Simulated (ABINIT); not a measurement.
Input of an ABINIT 10.8.3 (patched build) run:

The input run.abi:

```
# Datasets: ground state, then fixed potential
ndtset 2

# Pseudopotentials
pp_dirpath "./"
pseudos "Sn.LDA_PW-JTH.xml, S.LDA_PW-JTH.xml"

# Structure
acell 3*1.0 Angstrom
rprim
     3.6390000000     0.0000000000     0.0000000000
    -1.8195000000     3.1514664444     0.0000000000
     0.0000000000     0.0000000000     5.8680000000
ntypat 2
znucl 50 16
natom 3
typat 1 2 2
xred
     0.0000000000     0.0000000000     0.0000000000
     0.6666666667     0.3333333333     0.7500000000
     0.3333333333     0.6666666667     0.2500000000

# Plane-wave basis
ecut 20.0
pawecutdg 40.0

# Exchange and correlation
ixc -1007

# Bands and occupations
occopt 3
tsmear 0.00183747

# SCF cycle
nstep 100

# Output
iomode 3
prtwf 0
prteig 0
prtebands 0
enunit 2
prtden1 1

# Dataset 1
kptopt1 1
ngkpt1 8 8 5
nshiftk1 1
shiftk1 0.0 0.0 0.0
nband1 17
tolvrs1 1.0e-9

# Dataset 2: bands along G-M-K-G-A-L-H-A
iscf2 -2
getden2 1
nband2 21
nbdbuf2 2
tolwfr2 1.0e-12
kptopt2 -7
ndivsm2 5
prteig2 1
kptbounds2
     0.0000000000     0.0000000000     0.0000000000
     0.5000000000     0.0000000000     0.0000000000
     0.3333333333     0.3333333333     0.0000000000
     0.0000000000     0.0000000000     0.0000000000
     0.0000000000     0.0000000000     0.5000000000
     0.5000000000     0.0000000000     0.5000000000
     0.3333333333     0.3333333333     0.5000000000
     0.0000000000     0.0000000000     0.5000000000
```

Potentials or basis: JTH PAW LDA v2.0.

Run with:

```sh
$ abinit run.abi > log 2>&1
```

**Question.** What does it give for the band gap on the k mesh?

**Answer.** 1.28 eV, indirect (least direct gap 1.72 eV).

Forces on the atoms (eV/Å):
```
Sn   0.000  0.000  0.000
S    0.000  0.000  0.003
S    0.000  0.000 -0.003
```

Caveat: spin-orbit coupling is left out, which moves the levels of the heavy elements; an odd mesh through Γ misses points on the zone boundary, where band edges often lie.

The LDA-VWN band structure behind this (3 atoms in its input) needed 63 s of wall time on one thread of AMD EPYC 9R14 (Zen 4). The host was shared with other jobs, which can slow a run.
